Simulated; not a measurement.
The system is ScCl.

```
Sc Cl
1.0
     1.73650    1.00257    8.90333
    -1.73650    1.00257    8.90333
     0.00000   -2.00514    8.90333
Sc Cl
2 2
Cartesian
  0.0000 0.0000 21.0021
  0.0000 0.0000 5.7079
  0.0000 0.0000 16.2557
  0.0000 0.0000 10.4543
```

| Property | Result |
| --- | --- |
| Program | unnamed code |
| Task | single point |
| Functional | PBE |
| Potentials or basis | built-in PAW |
| Cutoff | 420 eV (not typed: the program's choice for these potentials) |
| k mesh | 9 × 9 × 9 |
| Occupations | fermi-dirac, width 0.05 eV |
| Spin | no spin polarisation |

On this cell: pressure 1.1 GPa; largest force 0.262 eV/Å; band gap on the k mesh none (metal or under the smearing width).

The same run follows on a disturbed copy (atoms moved at random, drawn with an rms of 0.05 Å):

```
Sc Cl
1.0
     1.73650    1.00257    8.90333
    -1.73650    1.00257    8.90333
     0.00000   -2.00514    8.90333
Sc Cl
2 2
Direct
  0.78887 0.78145 0.78790
  0.21310 0.21705 0.21186
  0.62507 0.59769 0.60890
  0.39591 0.40005 0.37662
```

What does the disturbed cell give?

The energy (extrapolated to zero smearing) moves by +5.8 meV/atom; pressure 0.4 GPa; largest force 0.476 eV/Å; band gap on the k mesh none (metal or under the smearing width).

Forces in eV/Å, atoms in the order of the input:
```
Sc  -0.049  0.115 -0.232
Sc   0.115 -0.002  0.435
Cl  -0.104 -0.004 -0.465
Cl   0.038 -0.109  0.262
```

Stress tensor (GPa, compression positive):
```
 0.52  0.17 -0.32
 0.17  0.80  0.24
-0.32  0.24 -0.05
```

Of two timed runs behind this (PBE single point; inputs of 4 atoms), the shorter took 7.5 s of wall time and the longer 37 s, on 2 threads of Intel Xeon at 2.7 GHz. Launch command: `dft run input.yaml --threads 2 --pin off --max-ram 5120MiB --backend cpu --events-out ev --progress --plain --runs-dir out`. The hosts were shared, and the program was a development build.
